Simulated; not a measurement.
# Na₂CuP: input, output and frames of a trajectory

Method: DFT PBE, scalar-relativistic, plane waves, PAW. Settings: plane waves to 420 eV, k-mesh 2×2×2 (shifted by 0.5, 0.5, 0.5 steps), Fermi–Dirac smearing 0.1 eV. The mesh is coarse. No spin polarisation.

16 atoms, starting at 1.04 times the perfect crystal's volume (space group Cmcm, the cell as given, not relaxed at this level); constant energy, velocities drawn at 1200 K, fixed cell; 30 steps of 6 fs. The run is short and not equilibrated. The time step is on the long side.

Self-consistency was reached.

Time: 2.4 min on 4 threads of Arm Neoverse V1, on a shared host, peak memory 0.96 GiB.

Command:
```bash
dft run input.yaml --threads 4 --pin off --max-ram 5120MiB --backend cpu --events-out ev --progress --plain --runs-dir out
```

Input:
```yaml
crystal:
  lattice:
    - [0.0, -7.0718526387, 0.0]
    - [-4.3920460156, -3.5359263193, -5.3697448402]
    - [4.3920460156, -3.5359263193, -5.3697448402]
  atoms:
    - { symbol: Na, position: [0.2662, 0.0477, 0.7023] }
    - { symbol: Na, position: [0.7662, 0.5477, 0.2023] }
    - { symbol: Na, position: [0.2338, 0.4523, 0.7977] }
    - { symbol: Na, position: [0.7338, 0.9523, 0.2977] }
    - { symbol: Na, position: [0.2338, 0.7977, 0.4523] }
    - { symbol: Na, position: [0.7338, 0.2977, 0.9523] }
    - { symbol: Na, position: [0.2662, 0.7023, 0.0477] }
    - { symbol: Na, position: [0.7662, 0.2023, 0.5477] }
    - { symbol: Cu, position: [0.0, 0.5, 0.5] }
    - { symbol: Cu, position: [0.5, 0.0, 0.0] }
    - { symbol: Cu, position: [0.25, 0.25, 0.25] }
    - { symbol: Cu, position: [0.75, 0.75, 0.75] }
    - { symbol: P, position: [0.3845, 0.375, 0.375] }
    - { symbol: P, position: [0.8845, 0.875, 0.875] }
    - { symbol: P, position: [0.1155, 0.125, 0.125] }
    - { symbol: P, position: [0.6155, 0.625, 0.625] }
basis:
  ecutwfc: 420
kpoints:
  mp_grid: { grid: [2, 2, 2], shift: [0.5, 0.5, 0.5] }
hamiltonian:
  xc: pbe
scf:
  occupations: { method: fermi_dirac, width: 0.1034 }
  lower_state_search: "off"
  convergence: { dr2_threshold: 1.0e-07 }
output:
  forces: true
  stress: true
md:
  timestep: 6.0
  n_steps: 30
  ensemble: nve
  temperature: 1200.0
  initial_velocities: maxwell_boltzmann
  seed: 61975
```

Output (its end):
```
...
SCF converged after 10 iterations
Free energy (F): -41419.920133 eV
Harris-Foulkes:  -41419.920133 eV  (|F-HF|=1.57e-8)
Internal energy: -41419.919356 eV  (E = F + TS)
E sigma→0 (E₀):  -41419.919744 eV
Entropy (-TS):   -0.000776 eV (-0.049 meV/atom)
Fermi energy:    5.970141 eV
--- Per-component energies (eV) ---
  E_band       = -3870.545517
  E_kinetic    = 2444.481554
  E_local      = -35920.396566  (includes V_loc(G=0)·N_el)
  E_nonlocal   = 2620.542416
  E_hartree    = 15127.110401
  E_xc         = -914.204789
  E_vxc        = -1103.328752  (∫ρ·V_xc dr)
  E_paw        = -11039.235858  (= ΣΔE_a)
  E_vpaw       = -2166.089468  (= ΣTr[D̂ρ^β])
  E_aug_tail   = 0.000887  (compensation charges beyond the density's cutoff)
  E_ewald      = -13738.217401
  E_smearing   = -0.000776  (= −TS)
  E_closure    = 0.000000  (closes the sum)
  Σ components = -41419.920133   (vs F -41419.920133, Δ=0.00e0)
--- Forces (eV/Å), atoms counted from 1 ---
  atom   1  Na     0.16580838     0.25043897    -0.25088589
  atom   2  Na    -0.38207601     0.19362339    -0.00830399
  atom   3  Na     0.18113300     0.89865692     0.12745607
  atom   4  Na     0.10686574    -0.26336117     0.00305320
  atom   5  Na     0.13926713    -0.08138326    -0.02490595
  atom   6  Na     0.32241698     0.01218067     0.10467529
  atom   7  Na    -0.11674371    -0.19702553    -0.51405368
  atom   8  Na     0.03398583     0.00614810     0.46113242
  atom   9  Cu     0.09631139    -0.26920922     0.33144506
  atom  10  Cu    -0.40730778    -0.66238042     0.93377169
  atom  11  Cu    -0.01533110     1.01367704     0.51563241
  atom  12  Cu    -0.03759769    -0.75844863    -0.65509266
  atom  13  P     -0.37945006    -0.77267277    -0.62197190
  atom  14  P      0.77128995     0.93731222    -0.16255640
  atom  15  P     -0.38424148    -0.03129472    -0.44923857
  atom  16  P     -0.09439424    -0.27626295     0.20983304
  max |Σ_I F_I| component: 6.37e-5 eV/Å
--- Stress (GPa, compression-positive) ---
        0.009759       0.023556      -0.016617
        0.023557      -0.943768       0.138325
       -0.016617       0.138325      -0.798438
  P = ⅓ Tr σ = -0.5775 GPa (-5.775 kbar)
--- MD trajectory: 30 steps, t = 0.0 → 180.0 fs ---
  final state: T = 698.0 K   F+E_penalty+E_count = -41419.92013259 eV   E_kin = 1.353438 eV
  conserved energy: peak-to-peak 1.583e-2 eV (9.891e-4 eV/atom) over 180.0 fs
```

Frames along the run (Å, eV/Å; dE is the potential energy from the first frame):

```xyz
16
Lattice="0.000 -7.072 0.000 -4.392 -3.536 -5.370 4.392 -3.536 -5.370" Properties=species:S:1:pos:R:3:forces:R:3 pbc="T T T" time_fs=0.00 dE_eV=0.0000 T_K=1200
Na    2.875   -4.534   -4.027   -0.048   -0.033   -0.001
Na   -1.517   -8.070   -4.027   -0.048   -0.033   -0.001
Na    1.517   -6.073   -6.712    0.048    0.033    0.001
Na   -2.875   -9.609   -6.712    0.048    0.033    0.001
Na   -1.517   -6.073   -6.712   -0.048    0.033    0.001
Na    2.875   -9.609   -6.712   -0.048    0.033    0.001
Na   -2.875   -4.534   -4.027    0.048   -0.033   -0.001
Na    1.517   -8.070   -4.027    0.048   -0.033   -0.001
Cu    0.000   -3.536   -5.370    0.000    0.000    0.000
Cu    0.000   -3.536    0.000    0.000    0.000    0.000
Cu    0.000   -3.536   -2.685    0.000    0.000    0.000
Cu    0.000  -10.608   -8.055    0.000    0.000    0.000
P     0.000   -5.371   -4.027    0.000    0.265   -0.008
P     0.000  -12.443   -9.397    0.000    0.265   -0.008
P     0.000   -1.701   -1.342    0.000   -0.265    0.008
P     0.000   -8.773   -6.712    0.000   -0.265    0.008
16
Lattice="0.000 -7.072 0.000 -4.392 -3.536 -5.370 4.392 -3.536 -5.370" Properties=species:S:1:pos:R:3:forces:R:3 pbc="T T T" time_fs=12.00 dE_eV=0.2978 T_K=1049
Na    2.818   -4.485   -3.938    0.058   -0.051   -0.095
Na   -1.623   -7.949   -4.108    0.181   -0.256    0.136
Na    1.552   -6.115   -6.646    0.185    0.036   -0.129
Na   -2.844   -9.559   -6.793   -0.211   -0.103    0.126
Na   -1.300   -6.099   -6.655   -0.422    0.169   -0.148
Na    2.811   -9.735   -6.677    0.012    0.157   -0.039
Na   -2.823   -4.573   -4.101   -0.183    0.108    0.038
Na    1.563   -8.015   -4.028   -0.114   -0.138    0.068
Cu   -0.058   -3.546   -5.333    0.021   -0.121    0.018
Cu    0.066   -3.542    0.057   -0.199    0.757   -0.915
Cu    0.072   -3.521   -2.707   -0.257   -0.198   -0.016
Cu   -0.042  -10.610   -8.118    0.019    0.465    0.631
P    -0.089   -5.416   -3.964    0.389    0.499   -0.265
P     0.026  -12.387   -9.413   -0.097   -0.741    0.093
P    -0.028   -1.705   -1.442    0.269   -0.303    0.635
P    -0.102   -8.805   -6.686    0.350   -0.279   -0.137
16
Lattice="0.000 -7.072 0.000 -4.392 -3.536 -5.370 4.392 -3.536 -5.370" Properties=species:S:1:pos:R:3:forces:R:3 pbc="T T T" time_fs=30.00 dE_eV=1.1978 T_K=590
Na    2.741   -4.416   -3.817    0.238   -0.025   -0.204
Na   -1.756   -7.800   -4.211    0.511   -0.542    0.296
Na    1.628   -6.173   -6.563    0.366    0.002   -0.283
Na   -2.828   -9.499   -6.897   -0.612   -0.299    0.337
Na   -1.026   -6.116   -6.589   -0.729    0.252   -0.375
Na    2.716   -9.903   -6.630    0.077    0.285   -0.093
Na   -2.771   -4.616   -4.207   -0.522    0.326    0.066
Na    1.617   -7.950   -4.022   -0.262   -0.281    0.137
Cu   -0.143   -3.567   -5.276    0.110   -0.133   -0.034
Cu    0.154   -3.519    0.102   -0.537    1.005   -1.569
Cu    0.169   -3.507   -2.742   -0.558   -0.434   -0.008
Cu   -0.104  -10.594   -8.185    0.046    0.577    1.060
P    -0.184   -5.440   -3.893    0.873    0.491   -0.401
P     0.055  -12.374   -9.429   -0.265   -1.171    0.137
P    -0.044   -1.732   -1.532    0.476    0.021    1.130
P    -0.221   -8.875   -6.658    0.789   -0.075   -0.194
16
Lattice="0.000 -7.072 0.000 -4.392 -3.536 -5.370 4.392 -3.536 -5.370" Properties=species:S:1:pos:R:3:forces:R:3 pbc="T T T" time_fs=42.00 dE_eV=1.5082 T_K=429
Na    2.706   -4.372   -3.750    0.365   -0.023   -0.258
Na   -1.810   -7.739   -4.259    0.624   -0.645    0.346
Na    1.705   -6.211   -6.528    0.376   -0.047   -0.341
Na   -2.859   -9.479   -6.943   -0.663   -0.357    0.476
Na   -0.895   -6.110   -6.571   -0.789    0.218   -0.457
Na    2.658   -9.995   -6.604    0.103    0.345   -0.112
Na   -2.772   -4.622   -4.273   -0.586    0.400    0.101
Na    1.634   -7.927   -4.007   -0.278   -0.351    0.154
Cu   -0.197   -3.584   -5.240    0.211   -0.025   -0.177
Cu    0.200   -3.477    0.091   -0.767    0.393   -1.203
Cu    0.218   -3.509   -2.765   -0.709   -0.259    0.209
Cu   -0.144  -10.567   -8.201    0.159    0.056    0.693
P    -0.202   -5.429   -3.868    0.882    0.219   -0.419
P     0.061  -12.428   -9.432   -0.298   -0.219    0.032
P    -0.030   -1.752   -1.533    0.563    0.116    1.059
P    -0.259   -8.928   -6.651    0.809    0.179   -0.102
16
Lattice="0.000 -7.072 0.000 -4.392 -3.536 -5.370 4.392 -3.536 -5.370" Properties=species:S:1:pos:R:3:forces:R:3 pbc="T T T" time_fs=54.00 dE_eV=1.5929 T_K=384
Na    2.693   -4.330   -3.699    0.446   -0.076   -0.270
Na   -1.826   -7.717   -4.286    0.599   -0.649    0.337
Na    1.804   -6.253   -6.513    0.247   -0.115   -0.350
Na   -2.930   -9.481   -6.961   -0.460   -0.335    0.584
Na   -0.812   -6.090   -6.580   -0.749    0.155   -0.443
Na    2.607  -10.067   -6.586    0.113    0.378   -0.115
Na   -2.808   -4.604   -4.332   -0.446    0.378    0.184
Na    1.635   -7.924   -3.984   -0.255   -0.373    0.138
Cu   -0.247   -3.602   -5.207    0.319    0.168   -0.405
Cu    0.229   -3.426    0.054   -0.855   -0.330   -0.551
Cu    0.253   -3.516   -2.783   -0.794    0.136    0.561
Cu   -0.180  -10.540   -8.203    0.304   -0.498    0.173
P    -0.182   -5.409   -3.861    0.614   -0.178   -0.427
P     0.054  -12.492   -9.434   -0.253    0.670   -0.054
P     0.009   -1.767   -1.487    0.590    0.217    0.571
P    -0.262   -8.972   -6.647    0.580    0.453    0.066
16
Lattice="0.000 -7.072 0.000 -4.392 -3.536 -5.370 4.392 -3.536 -5.370" Properties=species:S:1:pos:R:3:forces:R:3 pbc="T T T" time_fs=72.00 dE_eV=1.5477 T_K=408
Na    2.723   -4.277   -3.652    0.351   -0.246   -0.204
Na   -1.786   -7.755   -4.290    0.388   -0.488    0.218
Na    1.975   -6.329   -6.529   -0.108   -0.197   -0.282
Na   -3.081   -9.520   -6.921   -0.007   -0.175    0.552
Na   -0.771   -6.044   -6.642   -0.582    0.067   -0.239
Na    2.542  -10.131   -6.571    0.097    0.358   -0.104
Na   -2.906   -4.536   -4.398   -0.021    0.231    0.419
Na    1.608   -7.961   -3.934   -0.200   -0.289    0.053
Cu   -0.308   -3.620   -5.176    0.447    0.438   -0.657
Cu    0.239   -3.368   -0.018   -0.613   -1.524    0.706
Cu    0.272   -3.520   -2.786   -0.738    0.450    0.840
Cu   -0.222  -10.520   -8.201    0.430   -0.774   -0.207
P    -0.104   -5.396   -3.886    0.175   -0.449   -0.313
P     0.023  -12.528   -9.441   -0.133    1.188   -0.155
P     0.116   -1.764   -1.384    0.361    0.812   -0.794
P    -0.222   -8.998   -6.635    0.152    0.599    0.166
16
Lattice="0.000 -7.072 0.000 -4.392 -3.536 -5.370 4.392 -3.536 -5.370" Properties=species:S:1:pos:R:3:forces:R:3 pbc="T T T" time_fs=84.00 dE_eV=1.3805 T_K=493
Na    2.770   -4.259   -3.637    0.152   -0.355   -0.144
Na   -1.728   -7.819   -4.276    0.238   -0.321    0.129
Na    2.084   -6.394   -6.562   -0.317   -0.179   -0.200
Na   -3.186   -9.560   -6.852    0.221    0.023    0.343
Na   -0.788   -6.008   -6.703   -0.466    0.019   -0.018
Na    2.506  -10.147   -6.569    0.073    0.300   -0.099
Na   -2.977   -4.473   -4.412    0.251    0.094    0.592
Na    1.574   -8.009   -3.896   -0.153   -0.164   -0.044
Cu   -0.336   -3.622   -5.173    0.528    0.438   -0.597
Cu    0.228   -3.367   -0.051   -0.388   -1.644    0.994
Cu    0.265   -3.511   -2.766   -0.592    0.268    0.640
Cu   -0.239  -10.527   -8.204    0.447   -0.487   -0.047
P    -0.039   -5.411   -3.921    0.027   -0.122   -0.118
P    -0.006  -12.488   -9.454   -0.059    1.072   -0.242
P     0.208   -1.722   -1.349    0.076    0.635   -1.168
P    -0.183   -8.983   -6.618   -0.040    0.422   -0.020
16
Lattice="0.000 -7.072 0.000 -4.392 -3.536 -5.370 4.392 -3.536 -5.370" Properties=species:S:1:pos:R:3:forces:R:3 pbc="T T T" time_fs=96.00 dE_eV=1.2207 T_K=573
Na    2.827   -4.262   -3.631   -0.070   -0.405   -0.109
Na   -1.655   -7.902   -4.253    0.113   -0.138    0.075
Na    2.175   -6.469   -6.607   -0.475   -0.093   -0.089
Na   -3.279   -9.598   -6.763    0.395    0.302    0.034
Na   -0.834   -5.971   -6.765   -0.369   -0.025    0.205
Na    2.475  -10.145   -6.573    0.057    0.213   -0.102
Na   -3.033   -4.403   -4.391    0.406   -0.083    0.635
Na    1.531   -8.066   -3.861   -0.067   -0.001   -0.200
Cu   -0.354   -3.613   -5.182    0.615    0.311   -0.423
Cu    0.208   -3.401   -0.064   -0.109   -0.764    0.537
Cu    0.245   -3.496   -2.732   -0.360   -0.027    0.255
Cu   -0.245  -10.545   -8.208    0.427    0.068    0.317
P     0.027   -5.431   -3.961   -0.094    0.378    0.086
P    -0.038  -12.401   -9.478   -0.006    0.491   -0.300
P     0.304   -1.655   -1.364   -0.310   -0.411   -0.655
P    -0.147   -8.949   -6.603   -0.155    0.183   -0.266
16
Lattice="0.000 -7.072 0.000 -4.392 -3.536 -5.370 4.392 -3.536 -5.370" Properties=species:S:1:pos:R:3:forces:R:3 pbc="T T T" time_fs=108.00 dE_eV=1.3511 T_K=507
Na    2.879   -4.290   -3.631   -0.258   -0.390   -0.106
Na   -1.575   -7.993   -4.225   -0.013    0.051    0.057
Na    2.236   -6.550   -6.657   -0.627    0.017    0.050
Na   -3.347   -9.619   -6.672    0.519    0.534   -0.259
Na   -0.902   -5.935   -6.815   -0.283   -0.069    0.364
Na    2.447  -10.129   -6.584    0.074    0.108   -0.102
Na   -3.066   -4.339   -4.332    0.448   -0.269    0.484
Na    1.485   -8.124   -3.838    0.080    0.174   -0.425
Cu   -0.357   -3.598   -5.201    0.676    0.179   -0.279
Cu    0.186   -3.451   -0.065    0.227    0.392   -0.126
Cu    0.217   -3.482   -2.693   -0.084   -0.305   -0.164
Cu   -0.243  -10.561   -8.204    0.378    0.688    0.724
P     0.088   -5.435   -3.998   -0.233    0.711    0.231
P    -0.070  -12.294   -9.515   -0.014   -0.659   -0.119
P     0.386   -1.605   -1.408   -0.681   -1.170    0.086
P    -0.117   -8.907   -6.599   -0.207    0.009   -0.415
16
Lattice="0.000 -7.072 0.000 -4.392 -3.536 -5.370 4.392 -3.536 -5.370" Properties=species:S:1:pos:R:3:forces:R:3 pbc="T T T" time_fs=126.00 dE_eV=1.6385 T_K=363
Na    2.927   -4.374   -3.644   -0.404   -0.268   -0.156
Na   -1.460   -8.121   -4.178   -0.245    0.290    0.051
Na    2.256   -6.668   -6.723   -0.781    0.173    0.267
Na   -3.391   -9.592   -6.569    0.570    0.334   -0.552
Na   -1.035   -5.890   -6.848   -0.127   -0.140    0.425
Na    2.415  -10.097   -6.610    0.170   -0.048   -0.067
Na   -3.064   -4.275   -4.194    0.404   -0.439    0.114
Na    1.427   -8.188   -3.855    0.297    0.340   -0.599
Cu   -0.335   -3.569   -5.240    0.667    0.140   -0.252
Cu    0.164   -3.502   -0.077    0.554    1.646   -0.804
Cu    0.173   -3.475   -2.643    0.238   -0.672   -0.754
Cu   -0.224  -10.555   -8.169    0.323    0.785    0.677
P     0.159   -5.381   -4.032   -0.427    0.588    0.333
P    -0.121  -12.206   -9.570   -0.153   -1.880    0.811
P     0.450   -1.625   -1.458   -0.874   -0.765    0.841
P    -0.090   -8.844   -6.627   -0.211   -0.085   -0.336
16
Lattice="0.000 -7.072 0.000 -4.392 -3.536 -5.370 4.392 -3.536 -5.370" Properties=species:S:1:pos:R:3:forces:R:3 pbc="T T T" time_fs=138.00 dE_eV=1.4464 T_K=458
Na    2.929   -4.451   -3.664   -0.365   -0.125   -0.224
Na   -1.400   -8.187   -4.142   -0.395    0.373    0.047
Na    2.211   -6.735   -6.749   -0.709    0.284    0.365
Na   -3.377   -9.546   -6.539    0.535    0.031   -0.595
Na   -1.134   -5.869   -6.839    0.007   -0.179    0.368
Na    2.405  -10.077   -6.633    0.261   -0.127   -0.013
Na   -3.032   -4.265   -4.091    0.316   -0.460   -0.109
Na    1.409   -8.206   -3.910    0.323    0.321   -0.378
Cu   -0.302   -3.545   -5.273    0.584    0.225   -0.328
Cu    0.164   -3.496   -0.103    0.370    0.952   -0.072
Cu    0.149   -3.487   -2.629    0.285   -0.742   -0.979
Cu   -0.202  -10.531   -8.127    0.271    0.170    0.102
P     0.184   -5.311   -4.037   -0.517    0.102    0.288
P    -0.162  -12.243   -9.569   -0.002   -0.908    0.815
P     0.445   -1.684   -1.450   -0.782    0.119    0.793
P    -0.083   -8.806   -6.665   -0.182   -0.037   -0.079
16
Lattice="0.000 -7.072 0.000 -4.392 -3.536 -5.370 4.392 -3.536 -5.370" Properties=species:S:1:pos:R:3:forces:R:3 pbc="T T T" time_fs=150.00 dE_eV=1.2989 T_K=534
Na    2.910   -4.536   -3.698   -0.221    0.032   -0.293
Na   -1.364   -8.230   -4.104   -0.490    0.380    0.043
Na    2.124   -6.784   -6.754   -0.470    0.432    0.395
Na   -3.331   -9.497   -6.544    0.440   -0.160   -0.459
Na   -1.233   -5.860   -6.807    0.133   -0.190    0.267
Na    2.412  -10.065   -6.657    0.343   -0.167    0.047
Na   -2.981   -4.282   -3.993    0.193   -0.430   -0.311
Na    1.410   -8.205   -3.988    0.273    0.231   -0.043
Cu   -0.256   -3.516   -5.313    0.458    0.298   -0.369
Cu    0.171   -3.470   -0.131   -0.006   -0.333    1.017
Cu    0.132   -3.515   -2.635    0.223   -0.327   -0.739
Cu   -0.174  -10.502   -8.083    0.173   -0.502   -0.440
P     0.185   -5.238   -4.030   -0.574   -0.581    0.028
P    -0.203  -12.320   -9.532    0.325    0.280    0.414
P     0.405   -1.738   -1.408   -0.658    0.978    0.191
P    -0.085   -8.770   -6.707   -0.142    0.059    0.252
16
Lattice="0.000 -7.072 0.000 -4.392 -3.536 -5.370 4.392 -3.536 -5.370" Properties=species:S:1:pos:R:3:forces:R:3 pbc="T T T" time_fs=168.00 dE_eV=1.2431 T_K=566
Na    2.860   -4.657   -3.782    0.057    0.199   -0.317
Na   -1.364   -8.253   -4.041   -0.478    0.286    0.029
Na    1.947   -6.805   -6.717   -0.018    0.733    0.290
Na   -3.216   -9.444   -6.599    0.239   -0.261   -0.134
Na   -1.365   -5.867   -6.731    0.195   -0.143    0.092
Na    2.461  -10.065   -6.687    0.386   -0.118    0.103
Na   -2.885   -4.354   -3.886    0.006   -0.315   -0.519
Na    1.441   -8.180   -4.104    0.139    0.090    0.323
Cu   -0.170   -3.462   -5.387    0.257    0.085   -0.072
Cu    0.180   -3.450   -0.128   -0.347   -1.220    1.536
Cu    0.113   -3.564   -2.669    0.080    0.890    0.337
Cu   -0.127  -10.482   -8.036    0.026   -0.958   -0.767
P     0.139   -5.185   -4.025   -0.566   -1.259   -0.667
P    -0.233  -12.407   -9.447    0.707    0.975   -0.006
P     0.289   -1.734   -1.340   -0.568    1.039   -0.659
P    -0.099   -8.710   -6.745   -0.117   -0.022    0.431
16
Lattice="0.000 -7.072 0.000 -4.392 -3.536 -5.370 4.392 -3.536 -5.370" Properties=species:S:1:pos:R:3:forces:R:3 pbc="T T T" time_fs=180.00 dE_eV=0.9816 T_K=698
Na    2.828   -4.725   -3.861    0.166    0.250   -0.251
Na   -1.401   -8.246   -3.997   -0.382    0.194   -0.008
Na    1.823   -6.766   -6.669    0.181    0.899    0.127
Na   -3.119   -9.428   -6.649    0.107   -0.263    0.003
Na   -1.439   -5.883   -6.673    0.139   -0.081   -0.025
Na    2.522  -10.074   -6.699    0.322    0.012    0.105
Na   -2.819   -4.427   -3.851   -0.117   -0.197   -0.514
Na    1.473   -8.155   -4.160    0.034    0.006    0.461
Cu   -0.105   -3.423   -5.440    0.096   -0.269    0.331
Cu    0.177   -3.468   -0.085   -0.407   -0.662    0.934
Cu    0.104   -3.576   -2.687   -0.015    1.014    0.516
Cu   -0.094  -10.494   -8.025   -0.038   -0.758   -0.655
P     0.077   -5.214   -4.053   -0.379   -0.773   -0.622
P    -0.215  -12.414   -9.388    0.771    0.937   -0.163
P     0.181   -1.673   -1.325   -0.384   -0.031   -0.449
P    -0.115   -8.671   -6.748   -0.094   -0.276    0.210
```